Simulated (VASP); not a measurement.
Ni3Sn:

```
Ni Sn
1.0
     0.00000    2.99000    2.99000
     2.99000    0.00000    2.99000
     2.99000    2.99000    0.00000
Ni Sn
3 1
Direct
  0.50000 0.50000 0.50000
  0.25000 0.25000 0.25000
  0.75000 0.75000 0.75000
  0.00000 0.00000 0.00000
```

| Property | Result |
| --- | --- |
| Program | VASP 6.6.1 |
| Task | relaxation of cell and atoms |
| Functional | r2SCAN |
| Potentials or basis | VASP PAW PBE potentials, release 64 (Ni, Sn_d) |
| Cutoff | 600 eV |
| k mesh | 6 × 6 × 6 |
| Occupations | gaussian, width 0.1 eV |
| Spin | no spin polarisation |

At the start: pressure -8.9 GPa; volume 13.37 Å³/atom.

**Question.** How do energy, volume and symmetry change on relaxing?

**Answer.** Over 3 steps the energy falls by 21.2 meV/atom and the volume is 12.65 Å³/atom (-5.4 %); space group Fm-3m (No. 225, to 0.05 Å).

The path:
| step | energy change (eV) | largest force (eV/Å) | pressure (GPa) | volume (Å³) |
| --- | --- | --- | --- | --- |
| 1 | 0.0000 | 0.0000 | -8.90 | 53.46 |
| 2 | 0.0035 | 0.0000 | 11.25 | 47.92 |
| 3 | -0.0847 | 0.0000 | -0.09 | 50.60 |

Final structure:
```
Ni Sn
1.0
     0.00000    2.93562    2.93562
     2.93562    0.00000    2.93562
     2.93562    2.93562    0.00000
Ni Sn
3 1
Cartesian
  2.9356 2.9356 2.9356
  1.4678 1.4678 1.4678
  4.4034 4.4034 4.4034
  0.0000 0.0000 0.0000
```

Caveat: the PAW data sets were made with another functional, which shifts forces and pressure a little.

The r2SCAN cell relaxation behind this (4 atoms in its input) needed 3.8 min (wall time) on one MPI rank of Intel Xeon 6975P-C (Granite Rapids). Command: `mpirun -np 1 vasp_std > vasp.out`. The host was shared, so the time is rough.
